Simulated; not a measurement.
**NaSnN: input and output**

input.yaml

```yaml
crystal:
  lattice:
    - [1.67352, 2.898617, 0.0]
    - [-1.67352, 2.898617, 0.0]
    - [0.0, 0.0, 10.945662]
  atoms:
    - { symbol: Sn, position: [0.0, 0.0, 4.0e-05] }
    - { symbol: Sn, position: [0.0, 0.0, 0.50004] }
    - { symbol: Na, position: [0.3333, 0.3334, 0.2466] }
    - { symbol: Na, position: [0.6666, 0.6667, 0.7466] }
    - { symbol: "N", position: [0.6667, 0.6666, 0.098] }
    - { symbol: "N", position: [0.3334, 0.3333, 0.598] }
  symmetry: { tolerance: 0.0003 }
kpoints:
  mp_grid: { grid: [9, 9, 3], shift: [0, 0, 0] }
  band_path:
    path:
      - [0.0, 0.0, 0.0]
      - [0.4999999, -4.0e-07, 0.0]
      - [0.66666626, 0.33333273, 0.0]
      - [0.0, 0.0, 0.0]
      - [0.0, 0.0, 0.5]
      - [0.4999999, -4.0e-07, 0.5]
      - [0.66666626, 0.33333273, 0.5]
      - [0.0, 0.0, 0.5]
    npoints: 7
magnetization:
  spin_polarized: false
scf:
  occupations: { method: fermi_dirac }
  lower_state_search: "off"
  max_iter: 200
hamiltonian:
  pseudopotentials: { kind: paw }
  xc: pbe
basis:
  ecutwfc: 420
  fft_grid_basis: typed
output:
  forces: true
  stress: true
  eigenvalues: true
  bader: true
  populations: true
  elf: true
  write_potential: true
  volumetric_format: npy
  dos:
    e_range: [-12, 8]
    de: 0.05
    projected: { site_lists: { "N": ["N"], Na: [Na], Sn: [Sn] } }
checkpoint:
  read: saved_state
```

The run starts from an earlier solution of this cell. 

Output (shortened):

```
Warning: the atoms were moved onto the symmetric positions of the space group found under crystal.symmetry.tolerance 3.0e-4 (fractional; no operation is sought that the atoms, as they stand in a round, miss by more than twice it, and no atom is moved by as much as it), and the run uses the moved positions.
Pseudopotentials: kind: paw
Pseudopotential: Sn, paw, valence charge 14, recommended cutoff 420 eV (normal), Sn.paw
Pseudopotential: Na, paw, valence charge 9, recommended cutoff 420 eV (normal), Na.paw
Pseudopotential: N, paw, valence charge 5, recommended cutoff 420 eV (normal), N.paw
Functional definition: PBE
  exchange = pbe_x(kappa = kappa, mu = beta*pi^2/3)
  correlation = pbe_c(beta = beta)
Crystal: 6 atoms, lattice volume = 106.192 Å³
Basis set: ecut = 420 eV, 2089 PW (Γ), exchange–correlation on 48×48×150 points (8 copies of the dense FFT grid, shifted against one another)
Bands: 34, of which v1, the nominal top of the filled ones, is band 28 counted from 1 (27 counted from 0)
Symmetry: 12 space group operations
Space group: P63mc (ITA 186), of the structure as read, at distance tolerance 1.4e-3 Å
k-points: 24 of 243 (time reversal used)
Initial density: read from a saved state, or passed on in memory by an earlier SCF of this step, an earlier step, the calling program or the single point that the run made first
Functional: x = pbe(κ = 0.804, μ = 0.2195), c = pbe(β = 0.0667)
SCF iter   1: F=—  Δρ=6.49e-4  dr2=7.38e-4
SCF iter   2: F=—  Δρ=2.46e-4  dr2=8.43e-5
SCF iter   3: F=—  Δρ=7.62e-5  dr2=5.50e-6
SCF iter   4: F=—  Δρ=1.78e-5  dr2=3.37e-7
SCF iter   5: F=-15789.6783 eV  Δρ=5.18e-6  dr2=3.51e-8
SCF iter   6: F=-15789.6783 eV  Δρ=1.31e-6  dr2=1.87e-9
Free energy (F): -15789.6783 eV
Harris-Foulkes:  -15789.6783 eV  (|F-HF|=2.15e-10)
Internal energy: -15789.6778 eV  (E = F + TS)
E sigma→0 (E₀):  -15789.6781 eV
Entropy (-TS):   -0.0005 eV (-0.078 meV/atom)
Fermi energy:    8.2369 eV
--- Per-component energies (eV) ---
  E_band       = -570.0326
  E_kinetic    = 874.4923
  E_local      = -4774.7152  (includes V_loc(G=0)·N_el)
  E_nonlocal   = 258.8357
  E_hartree    = 2175.5570
  E_xc         = -962.9172
  E_vxc        = -445.0339  (∫ρ·V_xc dr)
  E_paw        = -9057.3490  (= ΣΔE_a)
  E_vpaw       = -834.7262  (= ΣTr[D̂ρ^β])
  E_aug_tail   = 0.0000  (compensation charges beyond the density's cutoff)
  E_ewald      = -4303.5815
  E_smearing   = -0.0005  (= −TS)
--- Forces (eV/Å), atoms counted from 1 ---
  atom   1  Sn     0.0000     0.0000    -0.0757
  atom   2  Sn     0.0000     0.0000    -0.0757
  atom   3  Na     0.0000     0.0000    -0.0739
  atom   4  Na     0.0000     0.0000    -0.0739
  atom   5  N      0.0000     0.0000     0.1496
  atom   6  N      0.0000     0.0000     0.1496
--- Stress (GPa, compression-positive) ---
        1.2955       0.0000       0.0000
        0.0000       1.2955       0.0000
        0.0000       0.0000       0.7913
  P = ⅓ Tr σ = 1.1274 GPa (11.274 kbar)
```

Total energies depend on the potentials used, so only differences within one code and one set of settings carry meaning.

Origin: a database entry at a rescaled volume.

Timing: the run behind this (6 atoms in its input) took 39 s (wall time) on one thread (processor not recorded). The program was a development build.
